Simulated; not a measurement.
MgH₂ (Pbca) from a database structure at its r2SCAN geometry, run at 2 levels of theory. Spin-unpolarised throughout; all numbers are computed.

The r2SCAN input:
```yaml
crystal:
  lattice:
    - [4.7416114579, 0.0, 0.0]
    - [0.0, 9.2944831291, 0.0]
    - [0.0, 0.0, 4.8687647252]
  atoms:
    - { symbol: Mg, position: [0.273814473, 0.1169564932, 0.0304067019] }
    - { symbol: Mg, position: [0.226185527, 0.8830435068, 0.5304067019] }
    - { symbol: Mg, position: [0.726185527, 0.6169564932, 0.4695932981] }
    - { symbol: Mg, position: [0.773814473, 0.1169564932, 0.4695932981] }
    - { symbol: Mg, position: [0.773814473, 0.3830435068, 0.9695932981] }
    - { symbol: Mg, position: [0.273814473, 0.3830435068, 0.5304067019] }
    - { symbol: Mg, position: [0.226185527, 0.6169564932, 0.0304067019] }
    - { symbol: Mg, position: [0.726185527, 0.8830435068, 0.9695932981] }
    - { symbol: H, position: [0.512808818, 0.4745045624, 0.2422955611] }
    - { symbol: H, position: [0.012808818, 0.4745045624, 0.2577044389] }
    - { symbol: H, position: [0.012808818, 0.0254954376, 0.7577044389] }
    - { symbol: H, position: [0.987191182, 0.5254954376, 0.7422955611] }
    - { symbol: H, position: [0.339029602, 0.7039203837, 0.3786060877] }
    - { symbol: H, position: [0.339029602, 0.7960796163, 0.8786060877] }
    - { symbol: H, position: [0.487191182, 0.9745045624, 0.2577044389] }
    - { symbol: H, position: [0.987191182, 0.9745045624, 0.2422955611] }
    - { symbol: H, position: [0.839029602, 0.7960796163, 0.6213939123] }
    - { symbol: H, position: [0.839029602, 0.7039203837, 0.1213939123] }
    - { symbol: H, position: [0.512808818, 0.0254954376, 0.7422955611] }
    - { symbol: H, position: [0.487191182, 0.5254954376, 0.7577044389] }
    - { symbol: H, position: [0.660970398, 0.2039203837, 0.1213939123] }
    - { symbol: H, position: [0.160970398, 0.2960796163, 0.8786060877] }
    - { symbol: H, position: [0.160970398, 0.2039203837, 0.3786060877] }
    - { symbol: H, position: [0.660970398, 0.2960796163, 0.6213939123] }
kpoints:
  mp_grid: { grid: [6, 4, 6] }
  band_path:
    path:
      - [0.0, 0.0, 0.0]
      - [0.5, 0.0, 0.0]
      - [0.5, 0.5, 0.0]
      - [0.0, 0.5, 0.0]
      - [0.0, 0.0, 0.5]
      - [0.5, 0.0, 0.5]
      - [0.5, 0.5, 0.5]
      - [0.0, 0.5, 0.5]
    npoints: 1
hamiltonian:
  xc: r2scan
scf:
  occupations: { method: fixed }
  n_extra_bands: 10
output:
  forces: true
  stress: true
  eigenvalues: true
```

Main results, then, where recorded, the levels near the gap in eV from the Fermi energy (columns number the bands from 0), one row a point of the path (Γ, X, S, Y, Z, U, R, T):
```
Crystal: 24 atoms, lattice volume = 214.570 Å³
Symmetry: 8 space group operations
Space group: Pbca (ITA 61)
```
```
Basis set: ecut = 500 eV, 5453 PW (Γ)
k-points: 48 of 144
SCF 1 converged in 7 iterations: F = -15671.631814 eV  dr2 = 1.34e-9
Free energy (F): -15671.631814 eV
Fermi energy:    3.903416 eV
--- Forces (eV/Å), atoms counted from 1 ---
  atom   1  Mg      0.00301    -0.00164      0.00282
  atom   2  Mg    -0.00301      0.00164      0.00282
  atom   3  Mg    -0.00301    -0.00164    -0.00282
  atom   4  Mg      0.00301    -0.00164    -0.00282
  atom   5  Mg      0.00301      0.00164    -0.00282
  atom   6  Mg      0.00301      0.00164      0.00282
  atom   7  Mg    -0.00301    -0.00164      0.00282
  atom   8  Mg    -0.00301      0.00164    -0.00282
  atom   9  H       0.00023      0.00016    -0.00168
  atom  10  H       0.00023      0.00016      0.00168
  atom  11  H       0.00023    -0.00016      0.00168
  atom  12  H     -0.00023    -0.00016    -0.00168
  atom  13  H       0.00095      0.00215    -0.00186
  atom  14  H       0.00095    -0.00215    -0.00186
  atom  15  H     -0.00023      0.00016      0.00168
  atom  16  H     -0.00023      0.00016    -0.00168
  atom  17  H       0.00095    -0.00215      0.00186
  atom  18  H       0.00095      0.00215      0.00186
  atom  19  H       0.00023    -0.00016    -0.00168
  atom  20  H     -0.00023    -0.00016      0.00168
  atom  21  H     -0.00095      0.00215      0.00186
  atom  22  H     -0.00095    -0.00215    -0.00186
  atom  23  H     -0.00095      0.00215    -0.00186
  atom  24  H     -0.00095    -0.00215      0.00186
--- Stress (GPa, compression-positive) ---
        0.014473       0.000000       0.000000
        0.000000      -0.013026       0.000000
        0.000000       0.000000       0.026289
  P = ⅓ Tr σ = 0.0092 GPa (0.092 kbar)
```
```tsv
band_43	band_44	band_45	band_46	band_47	band_48	band_49	band_50
-1.853	-1.709	-1.664	-0.089	0.000	2.588	3.028	3.479
-2.155	-1.569	-1.569	-1.191	-1.191	3.646	3.646	4.334
-2.612	-1.143	-1.143	-1.143	-1.143	3.861	3.861	3.861
-1.860	-1.498	-1.498	-0.050	-0.050	3.170	3.170	3.586
-1.940	-1.760	-1.760	-0.691	-0.691	3.661	3.661	4.141
-3.648	-1.544	-1.544	-1.544	-1.544	4.856	4.856	4.856
-2.762	-2.216	-2.216	-2.216	-2.216	5.728	5.728	5.728
-2.399	-1.064	-1.064	-1.064	-1.064	4.618	4.618	4.618
```

With r2SCAN the gap is 2.59 eV and direct, at Γ.

**Question.** In the first input these blocks are replaced (the band path and keys that only write files left aside):
```yaml
kpoints:
  mp_grid: { grid: [4, 2, 4] }
hamiltonian:
  xc: hse06
```
What comes out?

**Answer.**
```
Basis set: ecut = 420 eV, 4193 PW (Γ)
k-points: 18 of 32
SCF 1 stopped early in 3 iterations: F = -15647.701193 eV  dr2 = 5.05e-5
Exchange kernel: α = 0.2500, screened, ω = 0.2079 Å⁻¹, Wigner–Seitz truncation, v(0) = 1044.1746 eV·Å³, q-mesh 4×2×4
SCF 2 stopped early in 7 iterations: F = -15651.275615 eV  dr2 = 4.58e-7
hybrid outer 1: dexx = +1.636e-2 eV, tail = 1.66e-4 eV
SCF 3 converged in 4 iterations: F = -15651.275161 eV  dr2 = 8.80e-9
hybrid outer 2: dexx = +1.131e-6 eV, tail = 8.04e-8 eV, Δε = 2.24e-3 eV, ΔF = 7.65e-4 eV/Å
SCF 4 converged in 2 iterations: F = -15651.275161 eV  dr2 = 1.74e-10
hybrid outer 3: dexx = +8.631e-10 eV, tail = 4.68e-10 eV, Δε = 4.85e-5 eV, ΔF = 1.30e-5 eV/Å
Free energy (F): -15651.275161 eV
Fermi energy:    3.527498 eV
--- Forces (eV/Å), atoms counted from 1 ---
  atom   1  Mg    -0.00448      0.00890    -0.01491
  atom   2  Mg      0.00448    -0.00890    -0.01491
  atom   3  Mg      0.00448      0.00890      0.01491
  atom   4  Mg    -0.00448      0.00890      0.01491
  atom   5  Mg    -0.00448    -0.00890      0.01491
  atom   6  Mg    -0.00448    -0.00890    -0.01491
  atom   7  Mg      0.00448      0.00890    -0.01491
  atom   8  Mg      0.00448    -0.00890      0.01491
  atom   9  H       0.00818    -0.01032    -0.00159
  atom  10  H       0.00818    -0.01032      0.00159
  atom  11  H       0.00818      0.01032      0.00159
  atom  12  H     -0.00818      0.01032    -0.00159
  atom  13  H     -0.01929    -0.01394      0.01250
  atom  14  H     -0.01929      0.01394      0.01250
  atom  15  H     -0.00818    -0.01032      0.00159
  atom  16  H     -0.00818    -0.01032    -0.00159
  atom  17  H     -0.01929      0.01394    -0.01250
  atom  18  H     -0.01929    -0.01394    -0.01250
  atom  19  H       0.00818      0.01032    -0.00159
  atom  20  H     -0.00818      0.01032      0.00159
  atom  21  H       0.01929    -0.01394    -0.01250
  atom  22  H       0.01929      0.01394      0.01250
  atom  23  H       0.01929    -0.01394      0.01250
  atom  24  H       0.01929      0.01394    -0.01250
--- Stress (GPa, compression-positive) ---
        0.116763       0.000000       0.000000
        0.000000      -0.022513       0.000000
        0.000000       0.000000       0.119761
  P = ⅓ Tr σ = 0.0713 GPa (0.713 kbar)
```
```tsv
band_43	band_44	band_45	band_46	band_47	band_48	band_49	band_50
-1.988	-1.813	-1.784	-0.109	0.000	2.956	3.383	3.838
-2.291	-1.679	-1.679	-1.270	-1.270	4.004	4.004	4.723
-2.794	-1.212	-1.212	-1.212	-1.212	4.234	4.234	4.234
-1.999	-1.585	-1.585	-0.058	-0.058	3.553	3.553	3.977
-2.062	-1.894	-1.894	-0.746	-0.746	4.032	4.032	4.525
-3.937	-1.641	-1.641	-1.641	-1.641	5.255	5.255	5.255
-2.953	-2.380	-2.380	-2.380	-2.380	6.186	6.186	6.186
-2.553	-1.143	-1.143	-1.143	-1.143	5.021	5.021	5.021
```
HSE06 gives a direct gap of 2.96 eV at Γ. The mean stress, +0.1 GPa, is small, and the program warns that its thresholds are loose for a hybrid's stress.

The hybrids run on coarser meshes, which limits their stresses and small splittings of levels.

Totals of different functionals can't be compared.

The meshes of the hybrids are coarse, so their gaps aren't converged to the digits shown.

Cost: 5 timed runs behind this (inputs of 24 atoms) needed 11 to 56 s of wall time each (median 35 s), on one NVIDIA H100 GPU, with 4 threads of AMD EPYC 7R13 (Zen 3). Of these: r2SCAN single point, 11 s; r2SCAN relaxation, 43 s; HSE06 single point, 56 s. This isn't a like-for-like benchmark. The hosts were shared, and the program was a development build.
